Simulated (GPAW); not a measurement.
# Ge (Ia-3) in GPAW: a series of runs, part 2 of 2

GPAW 26.7.0.

### 4 Relaxation of cell and atoms, PBEsol+D3(BJ)

File run.py:

```python
from ase import Atoms
from ase.calculators.mixing import SumCalculator
from ase.filters import FrechetCellFilter
from ase.io import write
from ase.optimize import BFGS
from dftd3.ase import DFTD3
from gpaw import GPAW, PW, setup_paths

setup_paths.insert(0, '.')

atoms = Atoms(['Ge', 'Ge', 'Ge', 'Ge', 'Ge', 'Ge', 'Ge', 'Ge'],
              cell=[[-3.48417028, 3.48417028, 3.48417028],
                    [3.48417028, -3.48417028, 3.48417028],
                    [3.48417028, 3.48417028, -3.48417028]],
              scaled_positions=[[0.29889908, 0.29889908, 0.29889908],
                                [0.0, 0.20110092, 0.5],
                                [0.20110092, 0.5, 0.0],
                                [0.5, 0.0, 0.20110092],
                                [0.70110092, 0.70110092, 0.70110092],
                                [0.0, 0.79889908, 0.5],
                                [0.79889908, 0.5, 0.0],
                                [0.5, 0.0, 0.79889908]],
              pbc=True)

calc = GPAW(mode=PW(600),
            xc='PBEsol',
            kpts={'size': (6, 6, 6), 'gamma': True},
            occupations={'name': 'fermi-dirac', 'width': 0.05},
            nbands=32,
            convergence={'density': 1e-05, 'forces': 0.0001},
            maxiter=150,
            txt='gpaw.txt')
atoms.calc = SumCalculator([calc, DFTD3(method='pbesol', damping='d3bj')])
opt = BFGS(FrechetCellFilter(atoms), trajectory='relax.traj', logfile='-')
done = opt.run(fmax=0.02, steps=60)
calc.write('gs.gpw')
write('result.traj', atoms)
print('Converged:', done)
print('Cell:', atoms.cell.cellpar().round(4))
print('Volume:', round(atoms.get_volume(), 4))
print(atoms.get_scaled_positions().round(5))
```

Potentials or basis: PAW data sets generated in the run's folder for this functional, pw.

On the command line:

```sh
gpaw-setup -f PBEsol Ge
OMP_NUM_THREADS=1 python run.py
```

gpaw.txt:

```text
__  _  _
 | _ |_)|_||  |
 |__||  | ||/\| - 26.7.0

Input parameters:
  mode=PW(ecut=600.0),
  convergence={'density': 1e-05, 'forces': 0.0001},
  kpts=MonkhorstPack(size=(6, 6, 6), gamma=True),
  maxiter=150,
  nbands=32,
  occupations=Occupations(name='fermi-dirac', width=0.05),
  xc=XC(name='PBEsol')

Diagonalizing LCAO Hamiltonian
Converting LCAO to pw mode

         Ge

                  Ge
         Ge
            GeGe
                Ge
                     Ge
                 Ge

Atoms  # Å, Bohr magnetons
|   | symbol |         x |         y |         z |    initial magnetic moments |
|---|--------|-----------|-----------|-----------|-----------------------------|
| 0 |     Ge |  1.041415 |  1.041415 |  1.041415 | ( 0.0000,  0.0000,  0.0000) |
| 1 |     Ge |  2.442755 |  1.041415 | -1.041415 | ( 0.0000,  0.0000,  0.0000) |
| 2 |     Ge |  1.041415 | -1.041415 |  2.442755 | ( 0.0000,  0.0000,  0.0000) |
| 3 |     Ge | -1.041415 |  2.442755 |  1.041415 | ( 0.0000,  0.0000,  0.0000) |
| 4 |     Ge |  2.442755 |  2.442755 |  2.442755 | ( 0.0000,  0.0000,  0.0000) |
| 5 |     Ge |  4.525586 | -1.041415 |  1.041415 | ( 0.0000,  0.0000,  0.0000) |
| 6 |     Ge | -1.041415 |  1.041415 |  4.525586 | ( 0.0000,  0.0000,  0.0000) |
| 7 |     Ge |  1.041415 |  4.525586 | -1.041415 | ( 0.0000,  0.0000,  0.0000) |

Unit cell  # Å
| periodic |         x |         y |         z |  lengths |     angles |
|----------|-----------|-----------|-----------|----------|------------|
|      yes | -3.484170 |  3.484170 |  3.484170 | 6.034760 | 109.471221 |
|      yes |  3.484170 | -3.484170 |  3.484170 | 6.034760 | 109.471221 |
|      yes |  3.484170 |  3.484170 | -3.484170 | 6.034760 | 109.471221 |

Number of symmetries: 6
Symmetry operations  # r_c * U_cc + t_c -> r_c
|   | kind |            matrix            |
|---|------|------------------------------|
| 0 |  E   |  1, 0, 0,  0, 1, 0,  0, 0, 1 |
| 1 |  C3  |  0, 1, 0,  0, 0, 1,  1, 0, 0 |
| 2 |  C3  |  0, 0, 1,  1, 0, 0,  0, 1, 0 |
| 3 |  S6  |  0, 0,-1, -1, 0, 0,  0,-1, 0 |
| 4 |  S6  |  0,-1, 0,  0, 0,-1, -1, 0, 0 |
| 5 |  i   | -1, 0, 0,  0,-1, 0,  0, 0,-1 |

BZ-sampling:
  Number of BZ points: 216
  Number of IBZ points: 40

  Monkhorst-Pack size: [6, 6, 6]
  Monkhorst-Pack shift: [0.08333333333333333, 0.08333333333333333, 0.08333333333333333]

K-points  # in reciprocal-cell coordinates
|     |                                coordinates |     weight |
|-----|--------------------------------------------|------------|
|   0 | (  0.00000000,   0.00000000,   0.00000000) | 0.00462963 |
|   1 | (  0.16666667,   0.00000000,  -0.16666667) | 0.02777778 |
|   2 | (  0.16666667,   0.00000000,   0.00000000) | 0.02777778 |
|   3 | (  0.16666667,   0.16666667,  -0.16666667) | 0.02777778 |
|   4 | (  0.16666667,   0.16666667,   0.00000000) | 0.02777778 |
|   5 | (  0.16666667,   0.16666667,   0.16666667) | 0.00925926 |
|   6 | (  0.33333333,  -0.16666667,  -0.33333333) | 0.02777778 |
|   7 | (  0.33333333,  -0.16666667,  -0.16666667) | 0.02777778 |
|   8 | (  0.33333333,  -0.16666667,   0.00000000) | 0.02777778 |
|   9 | (  0.33333333,  -0.16666667,   0.16666667) | 0.02777778 |
| ... |                                            |            |
|  39 | (  0.50000000,   0.50000000,   0.50000000) | 0.00462963 |

Plane wave coefficients: 5680
Cutoff: 600.0 eV

Spin-components: 1 (collinear spins)
Bands:           32
Projectors:      40
Spin-degeneracy: 2
Datatype:        complex128

Parallelization:
  kpt:    1
  domain: 1
  band:   1

Density:
  Valence electrons: 32.0
  Components: 1
  Grid points: [35 35 35]
  Charge: 0.0  # |e|

Potential:
  Grid points: [35 35 35]

species:
  Ge:
    name:    Germanium
    Z:       32.0
    valence: 4
    core:    28
    charge:  0.0  # [|e|]
    compensation charges:
      type: gauss
      rc: 0.32  # [Å]
      lmax: 2
    cutoffs:
      filter: 1.77  # [Å]
      core: 3.42  # [Å]
    projectors
    | kind |    occ | energy [eV] | rcut [Å] |
    |------|--------|-------------|----------|
    |   4s |  2.000 |     -11.738 |    1.005 |
    |   4p |  2.000 |      -3.898 |    1.005 |
    |    s |        |      15.473 |    1.005 |
    |    p |        |      23.314 |    1.005 |
    |    d |        |       0.000 |    1.005 |

    Using partial waves for Ge as LCAO basis

Reference energy: -456446.079505  # eV

eigensolver:
  PPCG
  Converge bands: occupied
  niter=2

density mixing:
  MSR1-Mixer
  Pratt-step length: 0.05
  Maximum mixing coefficient: 0.75
  Old densities: 10
  SVD Regularization: 0.005
  Good broyden scale: 1.0
  Trust region scale: 1.0
  Backstep threshold: 4.0
  History deletion threshold: 6.0
  Fourier metric: weight=20.0, sigma=0.015

occupation numbers:
  Fermi-Dirac:
    width: 0.0500  # eV

poisson solver:
  ecut: 4800.0  # eV

xc functional:
  name: PBEsol with 2 nearest neighbor stencil

convergence criteria:
- Maximum integral of absolute [dens]ity change: 1e-05 electrons / valence electron
- Maximum change in the atomic [forces] across last 2 cycles: 0.0001 eV/Ang OR
Maximum error relative to the maximum force is below inf
- Maximum [total energy] change in last 3 cyles: 0.0005 eV / valence electron
- Maximum integral of absolute [eigenst]ate change: 4e-08 eV^2 / valence electron
maximum number of iterations: 150

SCF iterations
|iter     | |      energy | eigst |  dens |force |
|---------|-|-------------|-------|-------|------|
|iter:   1| |  -38.688070 | -0.61 |       |      |
|iter:   2| |  -38.666914 | -2.92 | -0.97 |      |
|iter:   3| |  -38.499532 | -2.55 | -0.99 |      |
|iter:   4| |  -38.492447 | -3.84 | -1.62 |      |
|iter:   5| |  -38.492389c| -5.20 | -2.41 |      |
|iter:   6| |  -38.492397c| -6.79 | -3.15 |      |
|iter:   7| |  -38.492397c| -8.04c| -3.98 |      |
|iter:   8| |  -38.492397c| -8.37c| -4.59 |      |
|iter:   9| |  -38.492397c| -9.38c| -5.67c|      |
|iter:  10| |  -38.492397c| -9.98c| -5.96c|-4.74c|

Converged in 10 steps
Energy contributions relative to reference atoms: (reference = -456446.079505)

Energy contributions:
  Kinetic:          85.881654
  Coulomb:         -76.914582
  Zero:             -0.016060
  External:          0.000000
  Xc:              -47.436780
  Entropy:          -0.013260
  Spinorbit:         0.000000
  ----------------------------
  Free energy:     -38.499027
  Extrapolated:    -38.492397
[... 1523 lines left out ...]
density mixing:
  MSR1-Mixer
  Pratt-step length: 0.05
  Maximum mixing coefficient: 0.75
  Old densities: 10
  SVD Regularization: 0.005
  Good broyden scale: 1.0
  Trust region scale: 1.0
  Backstep threshold: 4.0
  History deletion threshold: 6.0
  Fourier metric: weight=20.0, sigma=0.015

occupation numbers:
  Fermi-Dirac:
    width: 0.0500  # eV

poisson solver:
  ecut: 4800.0  # eV

xc functional:
  name: PBEsol with 2 nearest neighbor stencil

convergence criteria:
- Maximum integral of absolute [dens]ity change: 1e-05 electrons / valence electron
- Maximum change in the atomic [forces] across last 2 cycles: 0.0001 eV/Ang OR
Maximum error relative to the maximum force is below inf
- Maximum [total energy] change in last 3 cyles: 0.0005 eV / valence electron
- Maximum integral of absolute [eigenst]ate change: 4e-08 eV^2 / valence electron
maximum number of iterations: 150

SCF iterations
|iter     | |      energy | eigst |  dens |force |
|---------|-|-------------|-------|-------|------|
|iter:   1| |  -38.471125 | -2.93 |       |      |
|iter:   2| |  -38.470366 | -5.26 | -2.21 |      |
|iter:   3| |  -38.466636c| -4.26 | -2.25 |      |
|iter:   4| |  -38.466600c| -6.11 | -3.16 |      |
|iter:   5| |  -38.466600c| -7.38 | -3.59 |      |
|iter:   6| |  -38.466600c| -8.24c| -4.82 |      |
|iter:   7| |  -38.466600c| -9.09c| -5.27c|      |
|iter:   8| |  -38.466600c| -9.69c| -6.13c|-4.47c|

Converged in 8 steps
Energy contributions relative to reference atoms: (reference = -456446.079505)

Energy contributions:
  Kinetic:         101.539618
  Coulomb:         -89.643619
  Zero:             -0.016735
  External:          0.000000
  Xc:              -50.337297
  Entropy:          -0.017134
  Spinorbit:         0.000000
  ----------------------------
  Free energy:     -38.475167
  Extrapolated:    -38.466600

dipole moment: (0.000855, 0.000855, 0.000855)  # |e|*Ang

Fermi level: 6.971
Eigenvalues  # (at kpt = [0.000, 0.000, 0.000])
| band index |      eig [eV] | occ [0-2] |
|------------|---------------|-----------|
|          0 |        -6.242 |     2.000 |
|        ... |               |           |
|          8 |         2.208 |     2.000 |
|          9 |         2.208 |     2.000 |
|         10 |         3.107 |     2.000 |
|         11 |         3.107 |     2.000 |
|         12 |         3.107 |     2.000 |
|         13 |         5.539 |     2.000 |
[... 8 lines left out ...]
|         22 |        11.994 |     0.000 |
|         23 |        11.994 |     0.000 |
|        ... |               |           |
|         31 |        14.153 |     0.000 |

No gap
No difference between direct/indirect transitions

Stress tensor  # eV/Ang^3
|         x |         y |         z |
|-----------|-----------|-----------|
| -0.015395 |  0.000000 |  0.000000 |
|  0.000000 | -0.015395 |  0.000000 |
|  0.000000 |  0.000000 | -0.015395 |

Forces  # eV/Ang
|        x |        y |        z |
|----------|----------|----------|
| -0.00028 | -0.00028 | -0.00028 |  # Ge   0
|  0.00029 | -0.00029 |  0.00029 |  # Ge   1
| -0.00029 |  0.00029 |  0.00029 |  # Ge   2
|  0.00029 |  0.00029 | -0.00029 |  # Ge   3
|  0.00028 |  0.00028 |  0.00028 |  # Ge   4
| -0.00029 |  0.00029 | -0.00029 |  # Ge   5
|  0.00029 | -0.00029 | -0.00029 |  # Ge   6
| -0.00029 | -0.00029 |  0.00029 |  # Ge   7

# Writing to gs.gpw (mode='')
```

Wall time 18 min (1 thread of Arm Neoverse V1, shared host); peak memory 0.5 GiB.

What came out:

```yaml
Free_energy: -40.8990 eV
Relaxed_volume: 20.26 Å³/atom
Relaxed_cell: a = 5.949 Å, b = 5.949 Å, c = 5.949 Å, α = 109.47°, β = 109.47°, γ = 109.47°
Space_group_after_relaxing_to_0.05_Å: Ia-3 (No. 206)
Energy_gained_by_relaxing: 9.3 meV/atom
Ionic_steps: 8
Pressure_after_relaxing: 0.1 GPa
Largest_force_after_relaxing: 0.003 eV/Å
Band_gap_on_the_k_mesh: none (metal or under the smearing width)
Dispersion_energy_per_atom: -0.303 eV
```

Forces in eV/Å, atoms in the order of the input:
```
Ge   0.002  0.002  0.002
Ge  -0.002  0.002 -0.002
Ge   0.002 -0.002 -0.002
Ge  -0.002 -0.002  0.002
Ge  -0.002 -0.002 -0.002
Ge   0.002 -0.002  0.002
Ge  -0.002  0.002  0.002
Ge   0.002  0.002 -0.002
```

Step by step:
| step | energy change (eV) | largest force (eV/Å) | pressure (GPa) | volume (Å³) |
| --- | --- | --- | --- | --- |
| 1 | 0.0000 | 0.2355 | -2.29 | 169.18 |
| 2 | -0.0095 | 0.1932 | -2.27 | 168.91 |
| 3 | -0.0506 | 0.0761 | -1.87 | 166.44 |
| 4 | -0.0556 | 0.1130 | -1.63 | 165.60 |
| 5 | -0.0632 | 0.1358 | -1.05 | 164.02 |
| 6 | -0.0692 | 0.1106 | -0.45 | 162.71 |
| 7 | -0.0733 | 0.0440 | 0.02 | 161.97 |
| 8 | -0.0743 | 0.0035 | 0.06 | 162.10 |

Final structure:
```
Ge
1.0
    -3.43482    3.43482    3.43482
     3.43482   -3.43482    3.43482
     3.43482    3.43482   -3.43482
Ge
8
Direct
  0.29402 0.29402 0.29402
  0.00000 0.20598 0.50000
  0.20598 0.50000 0.00000
  0.50000 0.00000 0.20598
  0.70598 0.70598 0.70598
  0.00000 0.79402 0.50000
  0.79402 0.50000 0.00000
  0.50000 0.00000 0.79402
```

Caveat: the real-space grid changes only in steps as the cell moves; pairwise dispersion overbinds metals, which lowers pressure and volume.

### 5 Overview

```csv
level,gap on the mesh (eV),pressure (GPa),relaxed volume (Å³/atom),largest force (eV/Å)
PBEsol,none,0.0,20.96,0.01
PBEsol+D3,none,0.0,20.79,0.01
PBEsol+D3(BJ),none,0.1,20.26,-
```

Alike in all rows: task relaxation of cell and atoms; potentials or basis PAW data sets generated in the run's folder for this functional, pw; no spin polarisation; cell relaxed; k mesh 6 × 6 × 6; cutoff (eV) 600; smearing fermi-dirac 0.05 eV.

Caveats: the real-space grid changes only in steps as the cell moves; pairwise dispersion overbinds metals, which lowers pressure and volume (some runs).

Absolute energies hang on the potentials; compare differences alone.
